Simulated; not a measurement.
Runs of the program on Te2Mo. Symmetry: P6_3/mmc, No. 194, hexagonal system. The conventional cell has a = 3.518 Å, b = 3.518 Å, c = 13.974 Å, α = 90.00°, β = 90.00°, γ = 120.00°. Te (site symmetry 3m) has 3 Mo at 2.72 Å as nearest neighbours. Around Mo (site symmetry -6m2) lie 6 Te at 2.72 Å.

```csv
level,cutoff (eV),gap on the mesh (eV),pressure (GPa),largest force (eV/Å)
r2SCAN,242,0.89,2.2,0.08
PBE,242,0.78,2.9,0.17
LDA,241,0.76,(b),0.29
PBEsol,242,0.76,-1.1,(a)
```

Alike in all rows: task band structure; potentials or basis all-electron LAPW, scalar-relativistic; no spin polarisation; cell as given; k mesh 9 × 9 × 2; smearing fermi-dirac 0.05 eV; basis error allowed 0.002 eV/atom.

**Question.** Fill in the values left out.

**Answer.** (a) 0.09; (b) -3.0.

Caveats: spin-orbit coupling is left out, which moves the levels of the heavy elements; this functional lacks dispersion, which binds the layers, so the pressure and a relaxed spacing across them are unreliable (some runs).

A k mesh can miss the band edges, and the runs leave out spin-orbit coupling on Mo, Te.

Wall times with 6 atoms in the input: PBE band structure, 51 s; LDA band structure, 56 s; PBEsol band structure, 58 s; r2SCAN band structure, 68 s. They ran on 4 threads of AMD EPYC 7R43 (Zen 3). This isn't a like-for-like benchmark. The hosts were shared, and the program was a development build.
